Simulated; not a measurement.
CsI (Fm-3m) from a database structure, relaxed with r2SCAN. Space group Fm-3m (No. 225), cubic; conventional cell a = 7.786 Å, 58.99 Å³ an atom. Cs has 6 I at 3.89 Å; I has 6 Cs at 3.89 Å.

The axes x, y and z are those of this cell:
```yaml
crystal:
  lattice:
    - [5.50938, 0.00000, 0.00000]
    - [0.00000, 7.78573, 0.00000]
    - [0.00000, 0.00000, 5.50099]
  atoms:
    - { symbol: Cs, position: [0.00000, 0.00000, 0.25003] }
    - { symbol: Cs, position: [0.50000, 0.50000, 0.74997] }
    - { symbol: I, position: [0.00000, 0.50000, 0.25007] }
    - { symbol: I, position: [0.50000, 0.00000, 0.74993] }
```

Unstrained: PBE gives a direct gap of 3.925 eV at Γ. With r2SCAN the gap is 4.477 eV and direct, at Γ. The HSE06 gap is direct at Γ: 4.885 eV. Meshes: PBE 6×4×6, r2SCAN 6×4×6, HSE06 4×2×4. Strains are changes of length per length, and xy shears are angles. After each strain the atoms were relaxed again with r2SCAN within the symmetry that the strain leaves, so tilts or polar shifts that break it weren't tested; points keep the names that they have in the unstrained zone. The values are computed, spin-unpolarised, and not measurements.

(1) Apply xy shear, engineering strain (angle) -5.95 %. How far does the gap move, against the unstrained cell?

(2) One strain changed the r2SCAN stress by xx +0.11, yy +1.42, zz +0.11 GPa (compression positive) and the gap by +0.033 eV (PBE), +0.031 eV (r2SCAN), +0.042 eV (HSE06). Which kind of strain was it, and roughly how large?

(3) Estimate what uniaxial -2.42 % along z, other directions held does to the gap.

(4) One strain changed the r2SCAN stress by xx -0.55, yy -0.70, zz -0.38 GPa (compression positive) and the gap by -0.169 eV (PBE), -0.171 eV (r2SCAN), -0.179 eV (HSE06). Which kind of strain was it, and roughly how large?

Results:

(1) PBE: the gap goes from 3.925 to 3.879 eV (-0.046 eV). r2SCAN: the gap goes from 4.477 to 4.430 eV (-0.047 eV). HSE06: the gap goes from 4.885 to 4.838 eV (-0.047 eV). The r2SCAN energy rises by 1.4 meV an atom.

(2) Uniaxial -4.27 % along y, other directions held. The pattern of the stress gives the kind; the size needs the stiffness, so it is an estimate.

(3) PBE: the gap goes from 3.925 to 3.952 eV (+0.027 eV). r2SCAN: the gap goes from 4.477 to 4.505 eV (+0.028 eV). HSE06: the gap goes from 4.885 to 4.916 eV (+0.031 eV). The r2SCAN energy rises by 1.8 meV an atom.

(4) Biaxial +3.42 % in x and y, z held. The pattern of the stress gives the kind; the size needs the stiffness, so it is an estimate.

Spin-orbit coupling is left out, which matters wherever the heavy atoms make up the band edges.

The meshes of the hybrids are coarse, so their gaps aren't converged to the digits shown.

Wall time of the runs with 4 atoms in the input: PBE single point (5 runs), 4.6 to 6 s each; r2SCAN single point (5 runs), 10 to 13 s each; HSE06 single point (5 runs), 86 s to 1.9 min each. They ran on 4 threads of Intel Xeon at 2.6 GHz (Ice Lake). Launch command: `dft run input.yaml --threads 4 --pin off --max-ram 4608MiB --backend cpu --events-out ev --progress --plain --runs-dir out`. The times give a sense of scale, and aren't a controlled comparison. The hosts were shared, and the program was a development build.
